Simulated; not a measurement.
The system is InP.

```
In P
1.0
     4.16811    0.00000    0.00000
    -2.08406    3.60969    0.00000
     0.00000    0.00000    6.83999
In P
2 2
Direct
  0.33333 0.66667 0.00020
  0.66667 0.33333 0.50020
  0.33333 0.66667 0.37480
  0.66667 0.33333 0.87480
```

Measurements of this composition are mostly on another form, of space group No. 216.

```yaml
Program: an electronic-structure code
Task: relaxation of cell and atoms
Functional: RPBE
Potentials_or_basis: built-in PAW
Cutoff: "420 eV (not typed: the program's choice for these potentials)"
k_mesh: 7 × 7 × 4
Occupations: fermi-dirac, width 0.05 eV
Spin: no spin polarisation
```

At the start: volume 25.73 Å³/atom.

Where does the relaxation end?

It ends after 5 steps and the volume is 27.23 Å³/atom (+5.8 %); space group P6_3mc (No. 186, to 0.05 Å).

The path:
```csv
step,energy change (eV),largest force (eV/Å),volume (Å³)
1,0.0000,0.0010,102.91
2,-0.0588,0.0025,109.98
3,-0.0608,0.0014,109.02
4,-0.0608,0.0009,108.92
5,-0.0623,0.0009,108.92
```

Final structure:
```
CELL_PARAMETERS angstrom
4.24918 0.00000 0.00000
-2.12459 3.67989 0.00000
0.00000 0.00000 6.96552
ATOMIC_POSITIONS crystal
In 0.33333 0.66667 0.00001
In 0.66667 0.33333 0.50001
P 0.33333 0.66667 0.37499
P 0.66667 0.33333 0.87499
```

Caveat: the plane-wave basis is chosen anew once the cell has moved, so the energies of steps on either side of that aren't comparable; the PAW data sets come from PBE, with cores solved anew for the run's functional, which leaves a small shift of forces and pressure.

Timing: the RPBE cell relaxation behind this (4 atoms in its input) needed 11 s (wall time) on 2 threads of Arm Neoverse V2, with a peak memory of 0.37 GiB. Command: `dft run input.yaml --threads 2 --pin off --max-ram 5120MiB --backend cpu --events-out ev --progress --plain --runs-dir out`. The host was shared, and the program was a development build.
